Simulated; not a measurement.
# WSeS: further runs

The runs below take WSeS through band structure, with LDA, PBEsol.

Everything below comes from runs of the program. Logs are shortened: lines on timing, memory, paths and dates and some standing lists are left out, and cuts for length are marked.

## Step 1: The structure

The cell holds a slab with vacuum, 6 atoms: a = 3.248 Å, b = 3.248 Å, c = 22.773 Å, α = 90.00°, β = 90.00°, γ = 120.00°.

## Step 2: Band structure, LDA

input.yaml

```yaml
crystal:
  lattice:
    - [3.2478306547, 0.0, 0.0]
    - [-1.6239153274, 2.8127038542, 0.0]
    - [0.0, 0.0, 22.77338267]
  atoms:
    - { symbol: W, position: [0.3333333333, 0.6666666667, 0.4513228] }
    - { symbol: W, position: [0.0, 0.0, 0.15054715] }
    - { symbol: Se, position: [0.0, 0.0, 0.37720394] }
    - { symbol: Se, position: [0.0, 0.0, 0.52538137] }
    - { symbol: S, position: [0.3333333333, 0.6666666667, 0.21810246] }
    - { symbol: S, position: [0.3333333333, 0.6666666667, 0.08304627] }
hamiltonian:
  xc: lda
  pseudopotentials: { kind: paw }
kpoints:
  mp_grid: { grid: [9, 9, 2] }
  band_path:
    path:
      - [[0.0, 0.0, 0.0], [0.5, 0.0, 0.0], [0.3333333333, 0.3333333333, 0.0], [0.0, 0.0, 0.0], [0.0, 0.0, 0.5], [0.5, 0.0, 0.5], [0.3333333333, 0.3333333333, 0.5], [0.0, 0.0, 0.5]]
      - [[0.5, 0.0, 0.5], [0.5, 0.0, 0.0]]
      - [[0.3333333333, 0.3333333333, 0.0], [0.3333333333, 0.3333333333, 0.5]]
    npoints: 14
scf:
  occupations: { method: fermi_dirac, width: 0.05 }
  n_extra_bands: 15
output:
  forces: true
  stress: true
  eigenvalues: true
  fatbands: true
```

Potentials or basis: built-in PAW.

Launch:

```console
$ dft run input.yaml --threads 2 --pin off --max-ram 5632MiB --backend cpu --events-out ev --progress --plain --runs-dir out
```

Log:

```text
Warning: RAYON_NUM_THREADS=2 ignored (pool sized by the plan → 2); use --threads N
scf.n_extra_bands = 15 over 36 filled bands (N_el = 72.0): the run solves 51 bands
Engine: dft, x86_64-unknown-linux-gnu
Pseudopotentials: kind: paw
Pseudopotential: W, paw, valence charge 14, recommended cutoff 420 eV (normal), W.paw
Pseudopotential: Se, paw, valence charge 16, recommended cutoff 420 eV (normal), Se.paw
Pseudopotential: S, paw, valence charge 6, recommended cutoff 420 eV (normal), S.paw
Functional definition: SPW92
  exchange = slater_x
  correlation = pw_c
Crystal: 6 atoms, lattice volume = 208.039 Å³
Basis set: ecut = 420 eV, 4157 PW (Γ)
Bands: 51, of which v1, the nominal top of the filled ones, is band 36 counted from 1 (35 counted from 0)
Symmetry: 6 space group operations
Space group: P3m1 (ITA 156), of the structure as read, at distance tolerance 5.9e-5 Å
k-points: 24 of 162 (time reversal used)
Non-local potential: W, projectors of the file, l = 0: 3, l = 1: 2, l = 2: 2, l = 3: 1
Non-local potential: Se, projectors of the file, l = 0: 2, l = 1: 2, l = 2: 3, l = 3: 1
Non-local potential: S, projectors of the file, l = 0: 2, l = 1: 2, l = 2: 2
PAW form: soft (Blöchl's): semilocal exchange-correlation on the pseudo side does not see the compensation charge
PAW frozen core: W, regenerated for the run's functional, and the local potential with it (the file was generated under x = pbe(κ = 0.804, μ = 0.2195149727645171), c = pbe(β = 0.06672455060314922))
PAW frozen core: Se, regenerated for the run's functional, and the local potential with it (the file was generated under x = pbe(κ = 0.804, μ = 0.2195149727645171), c = pbe(β = 0.06672455060314922))
PAW frozen core: S, regenerated for the run's functional, and the local potential with it (the file was generated under x = pbe(κ = 0.804, μ = 0.2195149727645171), c = pbe(β = 0.06672455060314922))
PAW one-centre angular grid: W, 590 points (default); XC on 64 Gauss nodes
PAW one-centre angular grid: Se, 590 points (default); XC on 64 Gauss nodes
PAW one-centre angular grid: S, 110 points (default); XC on 64 Gauss nodes
Initial density: superposition of atomic densities (neutral atoms: chi_scale 0, normalization atom), corrected by the library's trained network
Initial wavefunctions: pseudopotential atomic-orbital guess
Functional: x = slater, c = lda
SCF iter   1: F=—  HF=-32769.581513 eV  |F-HF|=—  |Δ(HF+E_count)|=         —  Δρ=6.67e-3  dr2=1.69e-1  ethr=1.77e-3  ⟨swp⟩=8.3  Hψ=5739  notcnv=0  defer=56
preconditioner: auto → Resta (q_TF=auto, 2.286 Å⁻¹)  ε∞=3.2  [insulator: Δε(μ)=0.778 eV  Ē_g=10.383 eV  σ=0.050 eV  W_gap=1.00  n_scr=34 (ndim 8)  ℏωp=15.4 eV  f_vac=0.434  D(μ)=0.00/eV (n_scr^D=0)  ε∞_Penn≈3.2  vacuum switching on, ρ_ref=7.8e-3 e/Å³]
SCF iter   2: F=—  HF=-32769.566900 eV  |F-HF|=—  |Δ(HF+E_count)|=   1.46e-2  Δρ=3.62e-3  dr2=4.80e-2  ethr=2.35e-4  ⟨swp⟩=3.0  Hψ=2089  notcnv=0  defer=156
SCF iter   3: F=—  HF=-32769.561173 eV  |F-HF|=—  |Δ(HF+E_count)|=   5.73e-3  Δρ=1.95e-3  dr2=4.24e-3  ethr=6.67e-5  ⟨swp⟩=2.0  Hψ=1509  notcnv=0  defer=156
SCF iter   4: F=—  HF=-32769.562253 eV  |F-HF|=—  |Δ(HF+E_count)|=   1.08e-3  Δρ=7.84e-4  dr2=6.22e-3  ethr=5.89e-6  ⟨swp⟩=2.2  Hψ=1558  notcnv=0  defer=156
SCF iter   5: F=—  HF=-32769.561735 eV  |F-HF|=—  |Δ(HF+E_count)|=   5.19e-4  Δρ=1.58e-4  dr2=9.37e-5  ethr=5.89e-6  ⟨swp⟩=2.0  Hψ=1198  notcnv=0  defer=156
SCF iter   6: F=—  HF=-32769.561651 eV  |F-HF|=—  |Δ(HF+E_count)|=   8.39e-5  Δρ=1.11e-4  dr2=8.80e-5  ethr=1.30e-7  ⟨swp⟩=2.3  Hψ=1768  notcnv=0  defer=156
SCF iter   7: F=—  HF=-32769.561642 eV  |F-HF|=—  |Δ(HF+E_count)|=   8.86e-6  Δρ=3.13e-5  dr2=3.42e-6  ethr=1.22e-7  ⟨swp⟩=2.0  Hψ=1289  notcnv=0  defer=156
SCF iter   8: F=—  HF=-32769.561641 eV  |F-HF|=—  |Δ(HF+E_count)|=   6.06e-7  Δρ=1.20e-5  dr2=3.92e-7  ethr=4.75e-9  ⟨swp⟩=2.0  Hψ=1449  notcnv=0  defer=156
SCF iter   9: F=—  HF=-32769.561641 eV  |F-HF|=—  |Δ(HF+E_count)|=   7.50e-8  Δρ=3.43e-6  dr2=1.06e-7  ethr=1.39e-10  ⟨swp⟩=16.9  Hψ=6667  notcnv=0
SCF iter  10: F=-32769.561641 eV  HF=-32769.561641 eV  |F-HF|=2.72e-8  |Δ(HF+E_count)|=   9.39e-9  Δρ=1.91e-6  dr2=3.39e-8  ethr=1.39e-10  ⟨swp⟩=5.6  Hψ=3912  notcnv=0
SCF 1 converged in 10 iterations: F = -32769.561641 eV  dr2 = 3.39e-8
NSCF: frozen V_eff on 129 k-points
SCF converged after 10 iterations
Free energy (F): -32769.561641 eV
Harris-Foulkes:  -32769.561641 eV  (|F-HF|=2.72e-8)
Internal energy: -32769.561625 eV  (E = F + TS)
E sigma→0 (E₀):  -32769.561633 eV
Entropy (-TS):   -0.000016 eV (-0.003 meV/atom)
Fermi energy:    4.525903 eV
--- Per-component energies (eV) ---
  E_band       = -1617.647646
  E_kinetic    = 1356.253846
  E_local      = -51084.165681  (includes V_loc(G=0)·N_el)
  E_nonlocal   = -1105.834717
  E_hartree    = 24956.705229
  E_xc         = -930.873975
  E_vxc        = -851.768779  (∫ρ·V_xc dr)
  E_paw        = -21411.272800  (= ΣΔE_a)
  E_vpaw       = 154.484547  (= ΣTr[D̂ρ^β])
  E_aug_tail   = -0.001382  (compensation charges beyond the density's cutoff)
  E_ewald      = 15444.320429
  E_core_change = 5.307425  (= ΣΔE_core)
  E_smearing   = -0.000016  (= −TS)
  E_closure    = -0.000000  (closes the sum)
  Σ components = -32769.561641   (vs F -32769.561641, Δ=0.00e0)
--- Forces (eV/Å), atoms counted from 1 ---
  atom   1  W      0.00000000     0.00000000    -0.01538538
  atom   2  W      0.00000000    -0.00000000     0.01347177
  atom   3  Se    -0.00000000    -0.00000000     0.32004957
  atom   4  Se    -0.00000000     0.00000000    -0.39161883
  atom   5  S      0.00000000     0.00000000    -0.32339639
  atom   6  S      0.00000000     0.00000000     0.39785038
  max |Σ_I F_I| component: 9.71e-4 eV/Å
--- Stress (GPa, compression-positive) ---
       -3.544062      -0.000000       0.000000
       -0.000000      -3.544062       0.000000
       -0.000000       0.000000      -2.238855
  P = ⅓ Tr σ = -3.1090 GPa (-31.090 kbar)
--- Band table (eV; the first three rows and the last of 24) ---
  k-point 0: bands = ["-70.5357", "-69.7427", "-43.5251", "-43.5251", "-43.5206", "-43.5206", "-43.4967", "-43.4967", "-43.4907", "-43.4907", "-43.4851", "-43.4785", "-34.7635", "-34.6695", "-34.6695", "-34.0474", "-33.8633", "-33.8633", "-11.0872", "-10.8157", "-9.5748", "-9.3683", "-2.7030", "-2.1828", "0.4336", "0.4336", "1.3323", "1.6602", "1.6602", "1.8789", "1.8789", "2.0657", "3.0435", "3.0435", "3.4809", "3.9040", "6.1833", "6.1833", "6.4494", "6.4494", "7.2400", "7.2400", "7.3911", "7.3911", "8.2254", "8.7244", "9.1668", "9.6205", "10.7063", "11.5229", "11.7487"]
  k-point 1: bands = ["-70.5357", "-69.7427", "-43.5251", "-43.5251", "-43.5206", "-43.5206", "-43.4967", "-43.4967", "-43.4907", "-43.4907", "-43.4851", "-43.4785", "-34.7635", "-34.6694", "-34.6694", "-34.0474", "-33.8633", "-33.8633", "-11.0872", "-10.8157", "-9.5748", "-9.3683", "-2.7030", "-2.1828", "0.4336", "0.4336", "1.3323", "1.6602", "1.6602", "1.8789", "1.8789", "2.0657", "3.0435", "3.0435", "3.4809", "3.9040", "6.1833", "6.1833", "6.4494", "6.4494", "7.2400", "7.2400", "7.3911", "7.3911", "8.2295", "8.7045", "9.1938", "9.6161", "10.6889", "11.5157", "11.7445"]
  k-point 2: bands = ["-70.5342", "-69.7412", "-43.5251", "-43.5245", "-43.5206", "-43.5200", "-43.4969", "-43.4968", "-43.4910", "-43.4908", "-43.4848", "-43.4782", "-34.7577", "-34.7020", "-34.6771", "-34.0408", "-33.8954", "-33.8707", "-10.8995", "-10.6219", "-9.4756", "-9.3051", "-2.4820", "-1.9357", "-0.0282", "0.6188", "0.7676", "1.3279", "1.3814", "1.4253", "2.0700", "2.1963", "2.7294", "3.0162", "3.4275", "3.7270", "6.0489", "6.0967", "6.2775", "6.5341", "6.6725", "6.8690", "7.1500", "7.5464", "8.9594", "9.1941", "9.5381", "10.2730", "10.9954", "11.8372", "12.4742"]
  k-point 23: bands = ["-70.5215", "-69.7286", "-43.5227", "-43.5219", "-43.5180", "-43.5173", "-43.4985", "-43.4979", "-43.4925", "-43.4920", "-43.4824", "-43.4756", "-34.8743", "-34.8446", "-34.7076", "-34.0646", "-34.0358", "-33.9840", "-8.8620", "-8.6198", "-8.3640", "-8.3230", "-2.1482", "-1.7771", "-1.3773", "-1.2232", "-0.9095", "-0.3653", "-0.3064", "0.3118", "0.4785", "0.7467", "1.3377", "1.7043", "3.3907", "4.1287", "4.9223", "5.9219", "6.6854", "7.0290", "7.3341", "7.7144", "8.6017", "9.2043", "9.9025", "10.1126", "10.1814", "10.9272", "12.5987", "12.6941", "13.9969"]
```

Wall time 72 s (2 threads of AMD EPYC 7R13 (Zen 3), shared host); peak memory 0.94 GiB.

Results:

* Free energy: -32769.5616 eV
* Largest force: 0.398 eV/Å
* Band gap on the k mesh: 0.79 eV, direct
* Band gap along the path: 0.79 eV, direct

Forces on the atoms (eV/Å):
```
W    0.000  0.000 -0.015
W    0.000  0.000  0.013
Se   0.000  0.000  0.320
Se   0.000  0.000 -0.392
S    0.000  0.000 -0.323
S    0.000  0.000  0.398
```

Levels at the corners of the path, in eV from the valence-band top:
```tsv
point	band 32	band 33	band 34	band 35	band 36	band 37	band 38	band 39	band 40	band 41
Γ	-2.06	-1.09	-1.09	-0.65	-0.22	2.05	2.05	2.32	2.32	3.11
M	-2.26	-2.09	-1.51	-1.01	-0.74	1.84	2.31	2.60	2.85	3.21
K	-3.38	-2.79	-2.42	-0.74	0.00	0.79	1.79	2.56	2.90	3.21
Γ	-2.06	-1.09	-1.09	-0.65	-0.22	2.05	2.05	2.32	2.32	3.11
A	-2.06	-1.09	-1.09	-0.65	-0.22	2.05	2.05	2.32	2.32	3.11
L	-2.26	-2.09	-1.51	-1.01	-0.74	1.84	2.31	2.60	2.85	3.21
H	-3.38	-2.79	-2.42	-0.74	0.00	0.79	1.79	2.56	2.90	3.21
A	-2.06	-1.09	-1.09	-0.65	-0.22	2.05	2.05	2.32	2.32	3.11
L	-2.26	-2.09	-1.51	-1.01	-0.74	1.84	2.31	2.60	2.85	3.21
M	-2.26	-2.09	-1.51	-1.01	-0.74	1.84	2.31	2.60	2.85	3.21
K	-3.38	-2.79	-2.42	-0.74	0.00	0.79	1.79	2.56	2.90	3.21
H	-3.38	-2.79	-2.42	-0.74	0.00	0.79	1.79	2.56	2.90	3.21
```

Caveat: spin-orbit coupling is left out, which moves the levels of the heavy elements; the PAW data sets come from PBE, with cores solved anew for the run's functional, which leaves a small shift of forces and pressure.

## Step 3: Band structure, PBEsol

Changes to input.yaml since step 2:

```diff
@@ -13,3 +13,3 @@
 hamiltonian:
-  xc: lda
+  xc: pbesol
   pseudopotentials: { kind: paw }
@@ -30,2 +30,2 @@
   eigenvalues: true
-  fatbands: true
+  fatbands: false
```

Potentials or basis: built-in PAW.

Launch:

```console
$ dft run input.yaml --threads 2 --pin off --max-ram 5632MiB --backend cpu --events-out ev --progress --plain --runs-dir out
```

Log:

```text
Warning: RAYON_NUM_THREADS=2 ignored (pool sized by the plan → 2); use --threads N
scf.n_extra_bands = 15 over 36 filled bands (N_el = 72.0): the run solves 51 bands
[... 5 set-up lines as earlier in the session ...]
Functional definition: PBEsol
  exchange = pbesol_x
  correlation = pbesol_c
Crystal: 6 atoms, lattice volume = 208.039 Å³
Basis set: ecut = 420 eV, 4157 PW (Γ), exchange–correlation on 48×48×320 points (8 copies of the dense FFT grid, shifted against one another)
Bands: 51, of which v1, the nominal top of the filled ones, is band 36 counted from 1 (35 counted from 0)
[... 2 set-up lines as earlier in the session ...]
k-points: 24 of 162 (time reversal used)
[... 12 set-up lines as earlier in the session ...]
Functional: x = pbesol(κ = 0.804, μ = 0.12345679012345678), c = pbesol(β = 0.046)
SCF iter   1: F=—  HF=-33135.707289 eV  |F-HF|=—  |Δ(HF+E_count)|=         —  Δρ=5.45e-3  dr2=1.25e-1  ethr=1.77e-3  ⟨swp⟩=8.5  Hψ=5889  notcnv=0  defer=48
preconditioner: auto → Resta (q_TF=auto, 2.286 Å⁻¹)  ε∞=3.2  [insulator: Δε(μ)=0.787 eV  Ē_g=10.417 eV  σ=0.050 eV  W_gap=1.00  n_scr=34 (ndim 8)  ℏωp=15.4 eV  f_vac=0.434  D(μ)=0.00/eV (n_scr^D=0)  ε∞_Penn≈3.2  vacuum switching on, ρ_ref=7.9e-3 e/Å³]
SCF iter   2: F=—  HF=-33135.701922 eV  |F-HF|=—  |Δ(HF+E_count)|=   5.37e-3  Δρ=2.91e-3  dr2=3.59e-2  ethr=1.74e-4  ⟨swp⟩=3.0  Hψ=2072  notcnv=0  defer=156
SCF iter   3: F=—  HF=-33135.699031 eV  |F-HF|=—  |Δ(HF+E_count)|=   2.89e-3  Δρ=1.56e-3  dr2=3.20e-3  ethr=4.99e-5  ⟨swp⟩=2.0  Hψ=1490  notcnv=0  defer=156
SCF iter   4: F=—  HF=-33135.701121 eV  |F-HF|=—  |Δ(HF+E_count)|=   2.09e-3  Δρ=6.81e-4  dr2=3.62e-3  ethr=4.44e-6  ⟨swp⟩=2.2  Hψ=1640  notcnv=0  defer=156
SCF iter   5: F=—  HF=-33135.701011 eV  |F-HF|=—  |Δ(HF+E_count)|=   1.09e-4  Δρ=1.58e-4  dr2=6.63e-5  ethr=4.44e-6  ⟨swp⟩=2.0  Hψ=1198  notcnv=0  defer=156
SCF iter   6: F=—  HF=-33135.700920 eV  |F-HF|=—  |Δ(HF+E_count)|=   9.11e-5  Δρ=7.77e-5  dr2=4.03e-5  ethr=9.21e-8  ⟨swp⟩=2.9  Hψ=1993  notcnv=0  defer=156
SCF iter   7: F=—  HF=-33135.700921 eV  |F-HF|=—  |Δ(HF+E_count)|=   1.19e-6  Δρ=3.01e-5  dr2=4.45e-6  ethr=5.59e-8  ⟨swp⟩=2.0  Hψ=1330  notcnv=0  defer=156
SCF iter   8: F=—  HF=-33135.700921 eV  |F-HF|=—  |Δ(HF+E_count)|=   1.89e-7  Δρ=1.43e-5  dr2=4.69e-7  ethr=6.18e-9  ⟨swp⟩=2.2  Hψ=1577  notcnv=0  defer=156
SCF iter   9: F=—  HF=-33135.700922 eV  |F-HF|=—  |Δ(HF+E_count)|=   4.45e-7  Δρ=4.30e-6  dr2=1.14e-7  ethr=1.39e-10  ⟨swp⟩=17.0  Hψ=6872  notcnv=0
SCF iter  10: F=-33135.700922 eV  HF=-33135.700922 eV  |F-HF|=3.80e-8  |Δ(HF+E_count)|=   5.71e-9  Δρ=2.32e-6  dr2=5.42e-8  ethr=1.39e-10  ⟨swp⟩=7.0  Hψ=4594  notcnv=0
SCF 1 converged in 10 iterations: F = -33135.700922 eV  dr2 = 5.42e-8
NSCF: frozen V_eff on 129 k-points
SCF converged after 10 iterations
Free energy (F): -33135.700922 eV
Harris-Foulkes:  -33135.700922 eV  (|F-HF|=3.80e-8)
Internal energy: -33135.700905 eV  (E = F + TS)
E sigma→0 (E₀):  -33135.700913 eV
Entropy (-TS):   -0.000016 eV (-0.003 meV/atom)
Fermi energy:    4.727875 eV
--- Per-component energies (eV) ---
  E_band       = -1602.277423
  E_kinetic    = 1353.341261
  E_local      = -51060.746717  (includes V_loc(G=0)·N_el)
  E_nonlocal   = -1120.938638
  E_hartree    = 24952.543818
  E_xc         = -930.208770
  E_vxc        = -849.291508  (∫ρ·V_xc dr)
  E_paw        = -21776.595314  (= ΣΔE_a)
  E_vpaw       = 170.303867  (= ΣTr[D̂ρ^β])
  E_aug_tail   = -0.001359  (compensation charges beyond the density's cutoff)
  E_ewald      = 15444.320429
  E_core_change = 2.584384  (= ΣΔE_core)
  E_smearing   = -0.000016  (= −TS)
  E_closure    = 0.000000  (closes the sum)
  Σ components = -33135.700922   (vs F -33135.700922, Δ=0.00e0)
--- Forces (eV/Å), atoms counted from 1 ---
  atom   1  W      0.00000000     0.00000000    -0.01346510
  atom   2  W     -0.00000000     0.00000000     0.01092923
  atom   3  Se    -0.00000000    -0.00000000     0.07659648
  atom   4  Se    -0.00000000     0.00000000    -0.09486640
  atom   5  S      0.00000000     0.00000000    -0.10314623
  atom   6  S      0.00000000     0.00000000     0.12404021
  max |Σ_I F_I| component: 8.82e-5 eV/Å
--- Stress (GPa, compression-positive) ---
       -2.065165       0.000000       0.000000
        0.000000      -2.065165       0.000000
        0.000000       0.000000      -0.659423
  P = ⅓ Tr σ = -1.5966 GPa (-15.966 kbar)
--- Band table (eV; the first three rows and the last of 24) ---
  k-point 0: bands = ["-70.3416", "-69.5316", "-43.2172", "-43.2172", "-43.2128", "-43.2128", "-43.1867", "-43.1867", "-43.1808", "-43.1808", "-43.1744", "-43.1676", "-34.5785", "-34.4872", "-34.4872", "-33.8472", "-33.6664", "-33.6664", "-10.9616", "-10.6181", "-9.3667", "-9.2355", "-2.5521", "-2.0231", "0.6060", "0.6060", "1.5257", "1.8382", "1.8382", "2.0712", "2.0712", "2.2430", "3.2436", "3.2436", "3.6827", "4.0931", "6.3752", "6.3752", "6.6413", "6.6413", "7.4498", "7.4498", "7.6078", "7.6078", "8.4301", "8.8941", "9.2610", "9.7640", "10.8315", "11.7990", "11.9406"]
  k-point 1: bands = ["-70.3416", "-69.5316", "-43.2172", "-43.2172", "-43.2128", "-43.2128", "-43.1867", "-43.1867", "-43.1808", "-43.1808", "-43.1744", "-43.1676", "-34.5785", "-34.4871", "-34.4871", "-33.8472", "-33.6663", "-33.6663", "-10.9616", "-10.6181", "-9.3667", "-9.2355", "-2.5521", "-2.0231", "0.6060", "0.6060", "1.5257", "1.8382", "1.8382", "2.0712", "2.0712", "2.2430", "3.2436", "3.2436", "3.6827", "4.0931", "6.3752", "6.3752", "6.6413", "6.6413", "7.4499", "7.4499", "7.6078", "7.6078", "8.4355", "8.8685", "9.2912", "9.7608", "10.8162", "11.7812", "11.9301"]
  k-point 2: bands = ["-70.3401", "-69.5302", "-43.2172", "-43.2166", "-43.2128", "-43.2122", "-43.1870", "-43.1868", "-43.1811", "-43.1809", "-43.1741", "-43.1673", "-34.5727", "-34.5197", "-34.4948", "-33.8406", "-33.6985", "-33.6738", "-10.7738", "-10.4229", "-9.2689", "-9.1695", "-2.3318", "-1.7764", "0.1387", "0.7902", "0.9512", "1.5141", "1.5580", "1.6142", "2.2618", "2.3656", "2.9268", "3.2028", "3.6219", "3.9156", "6.2508", "6.3026", "6.4698", "6.7288", "6.8983", "7.0867", "7.3641", "7.7600", "9.1193", "9.3360", "9.6548", "10.4554", "11.1339", "12.0969", "12.6475"]
  k-point 23: bands = ["-70.3275", "-69.5175", "-43.2148", "-43.2139", "-43.2102", "-43.2095", "-43.1886", "-43.1880", "-43.1825", "-43.1821", "-43.1716", "-43.1648", "-34.6925", "-34.6624", "-34.5224", "-33.8681", "-33.8390", "-33.7835", "-8.7368", "-8.4870", "-8.1390", "-8.0905", "-1.9871", "-1.6209", "-1.2102", "-1.0602", "-0.7668", "-0.2308", "-0.1574", "0.4675", "0.6326", "0.9085", "1.4951", "1.8852", "3.5846", "4.3324", "5.1227", "6.1362", "6.9101", "7.2452", "7.5509", "7.9410", "8.8340", "9.4561", "10.1291", "10.3208", "10.4148", "11.1036", "12.8778", "12.9556", "14.1816"]
```

It took 41 s on 2 threads of AMD EPYC 7R13 (Zen 3), shared host; peak memory 0.96 GiB.

What came out:

```yaml
Free_energy: -33135.7009 eV
Largest_force: 0.124 eV/Å
Band_gap_on_the_k_mesh: 0.79 eV, direct
Band_gap_along_the_path: 0.79 eV, direct
```

Forces on the atoms (eV/Å):
```
W    0.000  0.000 -0.013
W    0.000  0.000  0.011
Se   0.000  0.000  0.077
Se   0.000  0.000 -0.095
S    0.000  0.000 -0.103
S    0.000  0.000  0.124
```

Levels at the corners of the path, in eV from the valence-band top:
```tsv
point	band 34	band 35	band 36	band 37	band 38	band 39
Γ	-1.09	-0.65	-0.24	2.04	2.04	2.31
M	-1.56	-1.05	-0.77	1.86	2.33	2.63
K	-2.45	-0.75	0.00	0.79	1.80	2.58
Γ	-1.09	-0.65	-0.24	2.04	2.04	2.31
A	-1.09	-0.65	-0.24	2.04	2.04	2.31
L	-1.56	-1.05	-0.77	1.86	2.33	2.63
H	-2.45	-0.75	0.00	0.79	1.80	2.58
A	-1.09	-0.65	-0.24	2.04	2.04	2.31
L	-1.56	-1.05	-0.77	1.86	2.33	2.63
M	-1.56	-1.05	-0.77	1.86	2.33	2.63
K	-2.45	-0.75	0.00	0.79	1.80	2.58
H	-2.45	-0.75	0.00	0.79	1.80	2.58
```

Caveat: spin-orbit coupling is left out, which moves the levels of the heavy elements; the PAW data sets come from PBE, with cores solved anew for the run's functional, which leaves a small shift of forces and pressure.
